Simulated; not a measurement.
# ZnAg: what symmetry allows forces and stress to be

```
CELL_PARAMETERS angstrom
1.55671 -2.30605 -0.02300
1.55671 2.30605 0.02300
0.00000 0.04429 4.44719
ATOMIC_POSITIONS crystal
Zn 0.50616 0.49384 0.52165
Ag 0.99384 0.00616 0.97835
```

The calculation used DFT PBE, scalar-relativistic, plane waves, PAW.

Cutoff 420 eV; k points 14×14×8 on the computed 2-atom cell (Γ-centred); Gaussian smearing, width 0.10 eV; no spin polarisation.

This distorted cell has space group Cm, with 2 operations.

Task: Without a calculation: in which directions can each atom feel a force?

Result: A force must be left unchanged by every operation that keeps its atom in place, so it lies in the space that those operations leave fixed. Atoms that the group maps onto each other feel forces of one size.
```json
{"atom": "Zn1", "site symmetry": "m", "operations at the site": "2", "equivalent to atom": "1", "allowed force (Cartesian)": "in the plane normal to (1.00, 0.00, 0.00)"}
{"atom": "Ag2", "site symmetry": "m", "operations at the site": "2", "equivalent to atom": "2", "allowed force (Cartesian)": "in the plane normal to (1.00, 0.00, 0.00)"}
```

That leaves 4 independent force components of 6, tied by 2 conditions that the forces sum to zero, so 2 remain. A relaxation in this cell that keeps the symmetry moves the atoms in these directions alone.

Task: And the stress tensor?

Result: It must be invariant under the point group, which leaves 4 independent components: xz, xy vanish.

Task: Do the computed values obey this?

Result: Yes. Forces (eV/Å):
```
Zn1  0.000 -0.023 -1.074
Ag2  0.000  0.023  1.074
```

Stress (GPa, compression positive, xx yy zz yz xz xy): 5.61 3.90 4.64 0.17 0.00 0.00. The program imposes the same operations on density, forces and stress, so this confirms the analysis and is no independent test of the calculation.

Timing: the PBE single point behind this (2 atoms in its input) took 31 s on one thread (processor not recorded). The program was a development build.
